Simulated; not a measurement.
# AlN (wurtzite): single point and relaxing cell and atoms

The task, for AlN (wurtzite): 3 runs in a chain (single point and relaxing cell and atoms).

Program: an electronic-structure code. Level of theory: DFT PBE, scalar-relativistic, plane waves, PAW. These are calculated values, not measurements.

**The experiment to reproduce.**

A printed reference work, monograph reports, for a bulk crystal of AlN: lattice constant a 3.11197 ± 0.00002 Å.

From “Self-assembly of well-separated AlN nanowires directly on sputtered metallic TiN films”, 2019, arxiv:1910.07391, for a bulk crystal of AlN: lattice constant c 4.9808 Å; band gap 6.034 eV (an exciton energy, a little under the gap) at 10 K.

The results are compared with them further down.

## Step 1: Starting point

Symmetry: P6_3mc, No. 186, hexagonal system. The conventional cell has a = 3.112 Å, b = 3.112 Å, c = 4.980 Å, α = 90.00°, β = 90.00°, γ = 120.00°. Al (site symmetry 3m) is surrounded by 4 N at 1.89 to 1.90 Å. N (site symmetry 3m) is surrounded by 4 Al at 1.89 to 1.90 Å.

Structure file:

```xyz
4
Lattice="3.1120 0.0000 0.0000 -1.5560 2.6951 0.0000 0.0000 0.0000 4.9800" Properties=species:S:1:pos:R:3 pbc="T T T"
Al    0.0000    1.7967    0.0000
Al    1.5560    0.8984    2.4900
N     0.0000    1.7967    1.9024
N     1.5560    0.8984    4.3924
```

## Step 2: Single point: AlN (wurtzite), no spin

File input.yaml:

```yaml
crystal:
  lattice:
    - [3.112, 0.0, 0.0]
    - [-1.556, 2.6950710566, 0.0]
    - [0.0, 0.0, 4.98]
  atoms:
    - { symbol: Al, position: [0.3333333333, 0.6666666667, 0.0] }
    - { symbol: Al, position: [0.6666666667, 0.3333333333, 0.5] }
    - { symbol: "N", position: [0.3333333333, 0.6666666667, 0.382] }
    - { symbol: "N", position: [0.6666666667, 0.3333333333, 0.882] }
scf:
  occupations: { method: fixed }
output:
  forces: false
  stress: false
  eigenvalues: true
  eigenstates:
    kpoints:
      - [0, 0, 0]
      - [0.00857868, 0, 0]
      - [0.0049529, 0.0049529, 0]
      - [0, 0, 0.01585183]
      - [0.01715736, 0, 0]
      - [0.0099058, 0.0099058, 0]
      - [0, 0, 0.03170366]
      - [0.02573603, 0, 0]
      - [0.01485871, 0.01485871, 0]
      - [0, 0, 0.0475555]
      - [0.03431471, 0, 0]
      - [0.01981161, 0.01981161, 0]
      - [0, 0, 0.06340733]
      - [0.04289339, 0, 0]
      - [0.02476451, 0.02476451, 0]
      - [0, 0, 0.07925916]
    e_range: [-3, 7]
hamiltonian:
  xc: pbe
kpoints:
  mp_grid: { grid: [9, 9, 6] }
```

Launch:

```sh
$ dft run input.yaml --threads 4 --pin off --max-ram 16384MiB --backend cpu --events-out ev --progress --plain --runs-dir out
```

Log, cut to the lines that bear on the results:

```text
Warning: RAYON_NUM_THREADS=4 ignored (pool sized by the plan → 4); use --threads N
[...]
Pseudopotentials: kind: paw
Pseudopotential: Al, paw, valence charge 3, recommended cutoff 420 eV (normal), Al.paw
Pseudopotential: N, paw, valence charge 5, recommended cutoff 420 eV (normal), N.paw
Functional definition: PBE
[...]
Crystal: 4 atoms, lattice volume = 41.768 Å³
Basis set: ecut = 420 eV, 809 PW (Γ)
Bands: 12, of which v1, the nominal top of the filled ones, is band 8 counted from 1 (7 counted from 0)
Symmetry: 12 space group operations
Space group: P63mc (ITA 186), of the structure as read, at distance tolerance 3.5e-5 Å
k-points: 48 of 486 (time reversal used)
[...]
SCF iter   1: F=—  HF=-1848.498064 eV  |F-HF|=—  |Δ(HF+E_count)|=         —  Δρ=8.39e-4  dr2=1.46e-4  ethr=1.77e-3  ⟨swp⟩=4.9  Hψ=3183  notcnv=0  defer=84
[...]
SCF iter   6: F=-1848.498417 eV  HF=-1848.498417 eV  |F-HF|=3.37e-11  |Δ(HF+E_count)|=   3.70e-9  Δρ=3.69e-7  dr2=2.81e-11  ethr=1.11e-11  ⟨swp⟩=3.8  Hψ=3142  notcnv=0
[...]
NSCF: frozen V_eff on 16 k-points
SCF converged after 6 iterations
Free energy (F): -1848.498417 eV
[...]
E sigma→0 (E₀):  -1848.498417 eV
Fermi energy:    7.160241 eV
[...]
--- Band table (eV; the first three rows and the last of 48) ---
  k-point 0: bands = ["-8.0229", "-5.8791", "1.1724", "6.2857", "6.2857", "6.9351", "6.9351", "7.1602", "11.3508", "13.8123", "17.7693", "18.3055"]
[...]
```

It took 0.74 s on 4 threads of Intel Xeon Platinum 8488C (Sapphire Rapids), shared host; peak memory 0.42 GiB.

## Step 3: Relaxing cell and atoms

File input.yaml:

```yaml
crystal:
  lattice:
    - [3.112, 0.0, 0.0]
    - [-1.556, 2.6950710566, 0.0]
    - [0.0, 0.0, 4.98]
  atoms:
    - { symbol: Al, position: [0.3333333333, 0.6666666667, 0.0] }
    - { symbol: Al, position: [0.6666666667, 0.3333333333, 0.5] }
    - { symbol: "N", position: [0.3333333333, 0.6666666667, 0.382] }
    - { symbol: "N", position: [0.6666666667, 0.3333333333, 0.882] }
scf:
  occupations: { method: fixed }
output:
  forces: true
  stress: true
  eigenvalues: true
hamiltonian:
  xc: pbe
kpoints:
  mp_grid: { grid: [9, 9, 6] }
relax:
  f_tol: 0.002
  max_steps: 40
  cell: { stress_tol: 0.02 }
```

Launch:

```sh
$ dft run input.yaml --threads 4 --pin off --max-ram 16384MiB --backend cpu --events-out ev --progress --plain --runs-dir out
```

Log:

```text
Warning: RAYON_NUM_THREADS=4 ignored (pool sized by the plan → 4); use --threads N
Engine: dft, x86_64-unknown-linux-gnu
[... 4 set-up lines as earlier in the session ...]
  parameter kappa = 0.804
  parameter beta = 0.06672455060314922
  exchange = pbe_x(kappa = kappa, mu = beta*pi^2/3)
  correlation = pbe_c(beta = beta)
Crystal: 4 atoms, lattice volume = 41.768 Å³
Basis set: ecut = 420 eV, 809 PW (Γ), exchange–correlation on 48×48×72 points (8 copies of the dense FFT grid, shifted against one another)
Bands: 12, of which v1, the nominal top of the filled ones, is band 8 counted from 1 (7 counted from 0)
[... 2 set-up lines as earlier in the session ...]
k-points: 48 of 486 (time reversal used)
Non-local potential: Al, projectors of the file, l = 0: 2, l = 1: 2, l = 2: 1
Non-local potential: N, projectors of the file, l = 0: 2, l = 1: 2, l = 2: 1
PAW form: soft (Blöchl's): semilocal exchange-correlation on the pseudo side does not see the compensation charge
PAW one-centre angular grid: Al, 110 points (default); XC on 64 Gauss nodes
PAW one-centre angular grid: N, 110 points (default); XC on 64 Gauss nodes
Initial density: superposition of atomic densities (neutral atoms: chi_scale 0, normalization atom), corrected by the library's trained network
Initial wavefunctions: pseudopotential atomic-orbital guess
Functional: x = pbe(κ = 0.804, μ = 0.2195149727645171), c = pbe(β = 0.06672455060314922)
SCF iter   1: F=—  HF=-1848.498076 eV  |F-HF|=—  |Δ(HF+E_count)|=         —  Δρ=8.39e-4  dr2=1.46e-4  ethr=1.77e-3  ⟨swp⟩=4.9  Hψ=3183  notcnv=0  defer=84
preconditioner: auto → none  [insulator: Δε(μ)=4.187 eV  Ē_g=13.134 eV  n_scr=2 (ndim 8)  ℏωp=23.0 eV  f_vac=0.000  ε∞_Penn≈4.1]
SCF iter   2: F=—  HF=-1848.498347 eV  |F-HF|=—  |Δ(HF+E_count)|=   2.72e-4  Δρ=4.35e-4  dr2=2.46e-5  ethr=9.11e-7  ⟨swp⟩=2.2  Hψ=1425  notcnv=0  defer=96
SCF iter   3: F=—  HF=-1848.498213 eV  |F-HF|=—  |Δ(HF+E_count)|=   1.35e-4  Δρ=1.93e-4  dr2=5.90e-6  ethr=1.53e-7  ⟨swp⟩=2.0  Hψ=870  notcnv=0  defer=34
iter 4 did not close the SCF: its close was put off for the readings that it lacked (scf_convergence_deferred on its scf_iter line)
SCF iter   4: F=-1848.498231 eV  HF=-1848.498231 eV  |F-HF|=4.60e-8  |Δ(HF+E_count)|=   1.80e-5  Δρ=1.35e-5  dr2=3.49e-8  ethr=3.69e-8  ⟨swp⟩=2.0  Hψ=960  notcnv=0  defer=96
iter 5 did not close the SCF: its close was put off for the readings that it lacked (scf_convergence_deferred on its scf_iter line)
SCF iter   5: F=-1848.498231 eV  HF=-1848.498231 eV  |F-HF|=3.41e-9  |Δ(HF+E_count)|=   5.06e-8  Δρ=3.30e-6  dr2=1.86e-9  ethr=2.18e-10  ⟨swp⟩=2.7  Hψ=1011  notcnv=0  defer=96
SCF iter   6: F=-1848.498231 eV  HF=-1848.498231 eV  |F-HF|=3.48e-11  |Δ(HF+E_count)|=   3.78e-9  Δρ=3.91e-7  dr2=3.08e-11  ethr=1.16e-11  ⟨swp⟩=4.1  Hψ=3158  notcnv=0
SCF 1 converged in 6 iterations: F = -1848.498231 eV  dr2 = 3.08e-11
relax step   1: F+E_penalty+E_count = -1848.49823075 eV  Δ(F+E_penalty+E_count) = +0.000e0 eV  max|allowed force component| = 6.739e-4 eV/Å  Δτ_max = 0.0000 Å  P = +3.856 GPa  Ω = 41.768 Å³  (6 SCF iters, dr2 threshold 1.00e-7 eV, accepted)
Crystal: 4 atoms, lattice volume = 42.169 Å³
Basis set: ecut = 420 eV, 833 PW (Γ), exchange–correlation on 48×48×72 points (8 copies of the dense FFT grid, shifted against one another)
Initial density: handed on by an earlier stage of this run
Initial wavefunctions: those handed on with the density
iter 1 solved again at ethr=1.45e-5 eV; its pass at ethr=3.10e-3 eV (dr2=2.32e-3 eV) is discarded
SCF iter   1: F=—  HF=-1848.505043 eV  |F-HF|=—  |Δ(HF+E_count)|=         —  Δρ=2.22e-3  dr2=2.37e-3  ethr=1.45e-5  ⟨swp⟩=1.6  Hψ=3145  notcnv=0  defer=96
preconditioner: auto → none  [insulator: Δε(μ)=4.098 eV  Ē_g=13.048 eV  n_scr=2 (ndim 8)  ℏωp=22.9 eV  f_vac=0.000  ε∞_Penn≈4.1]
SCF iter   2: F=—  HF=-1848.504437 eV  |F-HF|=—  |Δ(HF+E_count)|=   6.07e-4  Δρ=1.01e-3  dr2=2.94e-4  ethr=1.45e-5  ⟨swp⟩=2.0  Hψ=1013  notcnv=0  defer=95
SCF iter   3: F=—  HF=-1848.504138 eV  |F-HF|=—  |Δ(HF+E_count)|=   2.98e-4  Δρ=2.09e-4  dr2=1.34e-5  ethr=1.84e-6  ⟨swp⟩=2.1  Hψ=915  notcnv=0  defer=74
SCF iter   4: F=-1848.504136 eV  HF=-1848.504136 eV  |F-HF|=5.53e-8  |Δ(HF+E_count)|=   2.67e-6  Δρ=1.98e-5  dr2=8.32e-8  ethr=2.50e-9  ⟨swp⟩=4.8  Hψ=3220  notcnv=0
SCF 2 converged in 4 iterations: F = -1848.504136 eV  dr2 = 8.32e-8
relax step   2: F+E_penalty+E_count = -1848.50413577 eV  Δ(F+E_penalty+E_count) = -5.905e-3 eV  max|allowed force component| = 2.865e-3 eV/Å  Δτ_max = 0.0006 Å  P = +1.857 GPa  Ω = 42.169 Å³  energy of the carried Pulay correction = -1.245e-3 eV  (4 SCF iters, dr2 threshold 4.00e-7 eV, accepted)
Crystal: 4 atoms, lattice volume = 42.548 Å³
iter 1 solved again at ethr=1.25e-5 eV; its pass at ethr=3.10e-3 eV (dr2=2.01e-3 eV) is discarded
SCF iter   1: F=—  HF=-1848.506022 eV  |F-HF|=—  |Δ(HF+E_count)|=         —  Δρ=2.04e-3  dr2=2.05e-3  ethr=1.25e-5  ⟨swp⟩=1.8  Hψ=3141  notcnv=0  defer=94
preconditioner: auto → none  [insulator: Δε(μ)=4.025 eV  Ē_g=12.980 eV  n_scr=2 (ndim 8)  ℏωp=22.8 eV  f_vac=0.000  ε∞_Penn≈4.1]
SCF iter   2: F=—  HF=-1848.505504 eV  |F-HF|=—  |Δ(HF+E_count)|=   5.18e-4  Δρ=9.52e-4  dr2=2.63e-4  ethr=1.25e-5  ⟨swp⟩=2.0  Hψ=1013  notcnv=0  defer=95
SCF iter   3: F=—  HF=-1848.505210 eV  |F-HF|=—  |Δ(HF+E_count)|=   2.94e-4  Δρ=1.98e-4  dr2=1.23e-5  ethr=1.65e-6  ⟨swp⟩=2.1  Hψ=902  notcnv=0  defer=56
SCF iter   4: F=-1848.505208 eV  HF=-1848.505208 eV  |F-HF|=5.44e-8  |Δ(HF+E_count)|=   1.85e-6  Δρ=1.90e-5  dr2=7.86e-8  ethr=2.50e-9  ⟨swp⟩=4.6  Hψ=3190  notcnv=0
SCF 3 converged in 4 iterations: F = -1848.505208 eV  dr2 = 7.86e-8
relax step   3: F+E_penalty+E_count = -1848.50520807 eV  Δ(F+E_penalty+E_count) = -1.072e-3 eV  max|allowed force component| = 1.056e-3 eV/Å  Δτ_max = 0.0005 Å  P = +0.044 GPa  Ω = 42.548 Å³  energy of the carried Pulay correction = -2.411e-3 eV  (4 SCF iters, dr2 threshold 4.00e-7 eV, accepted)
Crystal: 4 atoms, lattice volume = 42.557 Å³
iter 1 solved again at ethr=7.73e-9 eV; its pass at ethr=3.10e-3 eV (dr2=1.24e-6 eV) is discarded
SCF iter   1: F=—  HF=-1848.505395 eV  |F-HF|=—  |Δ(HF+E_count)|=         —  Δρ=4.90e-5  dr2=1.28e-6  ethr=7.73e-9  ⟨swp⟩=1.0  Hψ=3062  notcnv=0
preconditioner: auto → none  [insulator: Δε(μ)=4.037 eV  Ē_g=12.990 eV  n_scr=2 (ndim 8)  ℏωp=22.8 eV  f_vac=0.000  ε∞_Penn≈4.1]
SCF iter   2: F=—  HF=-1848.505181 eV  |F-HF|=—  |Δ(HF+E_count)|=   2.15e-4  Δρ=2.83e-5  dr2=1.91e-7  ethr=7.73e-9  ⟨swp⟩=2.0  Hψ=960  notcnv=0
SCF iter   3: F=—  HF=-1848.505181 eV  |F-HF|=—  |Δ(HF+E_count)|=   2.11e-8  Δρ=9.37e-6  dr2=2.88e-8  ethr=1.19e-9  ⟨swp⟩=2.1  Hψ=852  notcnv=0
SCF iter   4: F=-1848.505181 eV  HF=-1848.505181 eV  |F-HF|=6.38e-10  |Δ(HF+E_count)|=   1.49e-8  Δρ=2.08e-6  dr2=1.19e-9  ethr=3.79e-11  ⟨swp⟩=5.0  Hψ=2723  notcnv=0
SCF 4 converged in 4 iterations: F = -1848.505181 eV  dr2 = 1.19e-9
relax step   4: F+E_penalty+E_count = -1848.50518066 eV  Δ(F+E_penalty+E_count) = +2.741e-5 eV  max|allowed force component| = 4.925e-4 eV/Å  Δτ_max = 0.0000 Å  P = +0.001 GPa  Ω = 42.557 Å³  energy of the carried Pulay correction = -2.440e-3 eV  (4 SCF iters, dr2 threshold 6.06e-9 eV, accepted)
Initial wavefunctions: pseudopotential atomic-orbital guess (no wavefunctions were taken with the density)
iter 1 solved again at ethr=1.17e-8 eV; its pass at ethr=3.10e-3 eV (dr2=1.87e-6 eV) is discarded
SCF iter   1: F=—  HF=-1848.508080 eV  |F-HF|=—  |Δ(HF+E_count)|=         —  Δρ=1.13e-4  dr2=7.82e-7  ethr=1.17e-8  ⟨swp⟩=3.1  Hψ=4860  notcnv=0  defer=96
preconditioner: auto → none  [insulator: Δε(μ)=4.038 eV  Ē_g=12.990 eV  n_scr=2 (ndim 8)  ℏωp=22.8 eV  f_vac=0.000  ε∞_Penn≈4.1]
SCF iter   2: F=—  HF=-1848.507869 eV  |F-HF|=—  |Δ(HF+E_count)|=   2.11e-4  Δρ=5.41e-5  dr2=2.20e-7  ethr=4.89e-9  ⟨swp⟩=2.0  Hψ=960  notcnv=0  defer=96
SCF iter   3: F=—  HF=-1848.507869 eV  |F-HF|=—  |Δ(HF+E_count)|=   7.17e-7  Δρ=2.17e-5  dr2=4.00e-8  ethr=1.38e-9  ⟨swp⟩=2.1  Hψ=866  notcnv=0  defer=96
SCF iter   4: F=—  HF=-1848.507869 eV  |F-HF|=—  |Δ(HF+E_count)|=   1.18e-7  Δρ=1.91e-6  dr2=4.30e-10  ethr=2.50e-10  ⟨swp⟩=2.0  Hψ=960  notcnv=0  defer=96
SCF iter   5: F=—  HF=-1848.507869 eV  |F-HF|=—  |Δ(HF+E_count)|=  5.63e-10  Δρ=5.53e-7  dr2=3.16e-11  ethr=2.69e-12  ⟨swp⟩=2.2  Hψ=969  notcnv=0  defer=96
SCF iter   6: F=-1848.507869 eV  HF=-1848.507869 eV  |F-HF|=2.27e-13  |Δ(HF+E_count)|=  7.05e-11  Δρ=3.60e-8  dr2=2.00e-13  ethr=1.00e-12  ⟨swp⟩=8.1  Hψ=3553  notcnv=0
SCF 5 converged in 6 iterations: F = -1848.507869 eV  dr2 = 2.00e-13
relax step   5: F+E_penalty+E_count = -1848.50786944 eV  Δ(F+E_penalty+E_count) = -2.689e-3 eV  max|allowed force component| = 5.428e-4 eV/Å  Δτ_max = 0.0000 Å  P = +0.109 GPa  Ω = 42.557 Å³  stress off target by 1.19e-1 GPa  SCF on the basis re-selected at this cell (its energy is not comparable with the rows above)  (6 SCF iters)
basis re-selected at this cell: Δ(F+E_penalty+E_count) = -2.689e-3 eV, ΔP = +0.108 GPa vs the last step (what re-selecting the basis moved, of the pressure what is left beyond the Pulay correction that the steps carried, after the strain that the cell walked since its last selection, with what the two solves' SCF thresholds leave and, on support functions, any second-order correction that the steps lacked; it is no measure of the basis error at this ecutwfc). This SCF's stress stands 1.19e-1 GPa from its target on what of the cell is left free (relax.cell.stress_tol is 2.00e-2 GPa) and its largest allowed force component is 5.43e-4 eV/Å (relax.f_tol is 2.00e-3 eV/Å): not within both, so this SCF does not close the relaxation
Crystal: 4 atoms, lattice volume = 42.581 Å³
iter 1 solved again at ethr=4.82e-8 eV; its pass at ethr=3.10e-3 eV (dr2=7.71e-6 eV) is discarded
SCF iter   1: F=—  HF=-1848.508021 eV  |F-HF|=—  |Δ(HF+E_count)|=         —  Δρ=1.28e-4  dr2=7.92e-6  ethr=4.82e-8  ⟨swp⟩=1.0  Hψ=3061  notcnv=0
preconditioner: auto → none  [insulator: Δε(μ)=4.033 eV  Ē_g=12.985 eV  n_scr=2 (ndim 8)  ℏωp=22.8 eV  f_vac=0.000  ε∞_Penn≈4.1]
SCF iter   2: F=—  HF=-1848.507805 eV  |F-HF|=—  |Δ(HF+E_count)|=   2.16e-4  Δρ=5.99e-5  dr2=1.04e-6  ethr=4.82e-8  ⟨swp⟩=2.0  Hψ=939  notcnv=0
SCF iter   3: F=—  HF=-1848.507805 eV  |F-HF|=—  |Δ(HF+E_count)|=   3.16e-7  Δρ=1.29e-5  dr2=5.00e-8  ethr=6.50e-9  ⟨swp⟩=2.1  Hψ=862  notcnv=0
SCF iter   4: F=-1848.507805 eV  HF=-1848.507805 eV  |F-HF|=8.78e-11  |Δ(HF+E_count)|=   7.51e-9  Δρ=1.39e-6  dr2=4.32e-10  ethr=2.22e-10  ⟨swp⟩=5.5  Hψ=2698  notcnv=0
SCF 6 converged in 4 iterations: F = -1848.507805 eV  dr2 = 4.32e-10
relax step   6: F+E_penalty+E_count = -1848.50780458 eV  Δ(F+E_penalty+E_count) = +6.486e-5 eV  max|allowed force component| = 1.762e-4 eV/Å  Δτ_max = 0.0001 Å  P = +0.000 GPa  Ω = 42.581 Å³  energy of the carried Pulay correction = -7.322e-5 eV  (4 SCF iters, dr2 threshold 3.55e-8 eV, accepted)
iter 1 solved again at ethr=4.15e-9 eV; its pass at ethr=3.10e-3 eV (dr2=6.65e-7 eV) is discarded
SCF iter   1: F=—  HF=-1848.508173 eV  |F-HF|=—  |Δ(HF+E_count)|=         —  Δρ=1.01e-5  dr2=1.10e-8  ethr=4.15e-9  ⟨swp⟩=3.2  Hψ=4967  notcnv=0  defer=96
preconditioner: auto → none  [insulator: Δε(μ)=4.034 eV  Ē_g=12.986 eV  n_scr=2 (ndim 8)  ℏωp=22.8 eV  f_vac=0.000  ε∞_Penn≈4.1]
SCF iter   2: F=—  HF=-1848.507959 eV  |F-HF|=—  |Δ(HF+E_count)|=   2.14e-4  Δρ=4.45e-6  dr2=2.27e-9  ethr=6.86e-11  ⟨swp⟩=3.1  Hψ=1113  notcnv=0  defer=96
SCF iter   3: F=—  HF=-1848.507959 eV  |F-HF|=—  |Δ(HF+E_count)|=   2.19e-9  Δρ=2.76e-6  dr2=6.99e-10  ethr=1.42e-11  ⟨swp⟩=1.0  Hψ=576  notcnv=0  defer=96
SCF iter   4: F=—  HF=-1848.507959 eV  |F-HF|=—  |Δ(HF+E_count)|=   1.70e-9  Δρ=5.92e-7  dr2=1.20e-10  ethr=4.37e-12  ⟨swp⟩=2.0  Hψ=960  notcnv=0  defer=96
SCF iter   5: F=-1848.507959 eV  HF=-1848.507959 eV  |F-HF|=6.82e-13  |Δ(HF+E_count)|=  3.09e-11  Δρ=1.17e-7  dr2=3.57e-12  ethr=1.00e-12  ⟨swp⟩=7.5  Hψ=4058  notcnv=0
SCF 7 converged in 5 iterations: F = -1848.507959 eV  dr2 = 3.57e-12
relax step   7: F+E_penalty+E_count = -1848.50795916 eV  Δ(F+E_penalty+E_count) = -1.546e-4 eV  max|allowed force component| = 1.989e-4 eV/Å  Δτ_max = 0.0000 Å  P = +0.003 GPa  Ω = 42.581 Å³  stress off target by 1.03e-2 GPa  SCF on the basis re-selected at this cell (its energy is not comparable with the rows above)  (5 SCF iters)
basis re-selected at this cell: Δ(F+E_penalty+E_count) = -1.546e-4 eV, ΔP = +0.002 GPa vs the last step (what re-selecting the basis moved, of the pressure what is left beyond the Pulay correction that the steps carried, after the strain that the cell walked since its last selection, with what the two solves' SCF thresholds leave and, on support functions, any second-order correction that the steps lacked; it is no measure of the basis error at this ecutwfc). This SCF's stress stands 1.03e-2 GPa from its target on what of the cell is left free (relax.cell.stress_tol is 2.00e-2 GPa) and its largest allowed force component is 1.99e-4 eV/Å (relax.f_tol is 2.00e-3 eV/Å): within both
SCF converged after 5 iterations
Free energy (F): -1848.507959 eV
Harris-Foulkes:  -1848.507959 eV  (|F-HF|=6.82e-13)
Internal energy: -1848.507959 eV  (E = F + TS)
E sigma→0 (E₀):  -1848.507959 eV
Fermi energy:    6.943624 eV
--- Per-component energies (eV) ---
  E_band       = 27.852820
  E_kinetic    = 317.319288
  E_local      = -451.609523  (includes V_loc(G=0)·N_el)
  E_nonlocal   = 110.504828
  E_hartree    = 156.642549
  E_xc         = -203.249559
  E_vxc        = -215.379372  (∫ρ·V_xc dr)
  E_paw        = -1190.066985  (= ΣΔE_a)
  E_vpaw       = -46.267662  (= ΣTr[D̂ρ^β])
  E_aug_tail   = 0.000195  (compensation charges beyond the density's cutoff)
  E_ewald      = -588.048752
  E_smearing   = -0.000000  (= −TS)
  E_closure    = 0.000000  (closes the sum)
  Σ components = -1848.507959   (vs F -1848.507959, Δ=0.00e0)
--- Forces (eV/Å), atoms counted from 1 ---
  atom   1  Al    -0.00000000     0.00000000     0.00018903
  atom   2  Al     0.00000000    -0.00000000     0.00018903
  atom   3  N     -0.00000000     0.00000000    -0.00020886
  atom   4  N      0.00000000    -0.00000000    -0.00020886
  max |Σ_I F_I| component: 3.97e-5 eV/Å
--- Stress (GPa, compression-positive) ---
       -0.001312       0.000000      -0.000000
        0.000000      -0.001312      -0.000000
       -0.000000      -0.000000       0.010265
  P = ⅓ Tr σ = 0.0025 GPa (0.025 kbar)
--- Band table (eV; the first three rows and the last of 48) ---
  k-point 0: bands = ["-8.1119", "-6.0339", "1.0475", "6.1007", "6.1007", "6.7403", "6.7403", "6.9436", "10.9771", "13.4560", "17.3966", "17.9782"]
  k-point 1: bands = ["-8.0083", "-6.2327", "1.4074", "6.1410", "6.1410", "6.3405", "6.6953", "6.6953", "11.4786", "13.5208", "17.2236", "17.9484"]
  k-point 2: bands = ["-7.7082", "-6.7079", "2.3556", "5.0614", "6.2537", "6.2537", "6.5736", "6.5736", "12.4377", "13.5760", "16.9489", "17.9335"]
  k-point 47: bands = ["-5.6436", "-5.6436", "2.1735", "2.1735", "3.1645", "3.1645", "6.1573", "6.1573", "14.2972", "14.2972", "14.6573", "14.6573"]
--- Relaxed structure (5 steps of the walk, 5 accepted, 2 SCFs on fresh bases) ---
  F+E_penalty+E_count = -1848.50795916 eV   max|allowed force component| = 1.989e-4 eV/Å   (the final SCF, on the basis selected at the relaxed cell)
  cell:  # Å, volume = 42.5810 Å³
    - [3.130287127590674, 0.0, -9.06900539658578e-34]
    - [-1.565143563795337, 2.710908173632944, 1.0518494363436855e-33]
    - [-1.4512739998330953e-33, 1.1057325713014062e-33, 5.017844427372825]
  atoms:
    - { symbol: Al, position: [0.33333333333333326, 0.6666666666666665, 0.0002234585024746987] }
    - { symbol: Al, position: [0.6666666666666665, 0.33333333333333326, 0.5002234585024747] }
    - { symbol: N, position: [0.33333333333333326, 0.6666666666666665, 0.3817765414975254] }
    - { symbol: N, position: [0.6666666666666665, 0.33333333333333326, 0.8817765414975253] }
```

Run time: 4.2 s. Hardware: 4 threads of Intel Xeon Platinum 8488C (Sapphire Rapids), shared host; peak memory 0.47 GiB.

The steps of the relaxation:

| step | energy from step 1 (eV/cell) | largest force component (eV/Å) | pressure (GPa) | volume (Å³) |
| --- | --- | --- | --- | --- |
| 1 | 0.0000 | 0.0007 | 3.86 | 41.77 |
| 2 | -0.0059 | 0.0029 | 1.86 | 42.17 |
| 3 | -0.0070 | 0.0011 | 0.04 | 42.55 |
| 4 | -0.0069 | 0.0005 | 0.00 | 42.56 |
| 5 | -0.0096 | 0.0005 | 0.11 | 42.56 |
| 6 | -0.0096 | 0.0002 | 0.00 | 42.58 |
| 7 | -0.0097 | 0.0002 | 0.00 | 42.58 |

Step 1 is the start. Steps 5, 7 each repeat the geometry before them on a plane-wave basis chosen anew, so the energy can jump there without any move.

|  | before | after | change |
| --- | --- | --- | --- |
| a (Å) | 3.112 | 3.130 | +0.6 % |
| b (Å) | 3.112 | 3.130 | +0.6 % |
| c (Å) | 4.980 | 5.018 | +0.8 % |
| volume (Å³/atom) | 10.44 | 10.65 | +1.9 % |
| shortest distance (Å) | 1.890 | 1.902 | +0.6 % |
| space group (0.01 Å) | P6_3mc | P6_3mc | same |

The run keeps the 12 symmetry operations of the start, so it could not have lowered the symmetry.

(Part 1 of 2 ends here.)
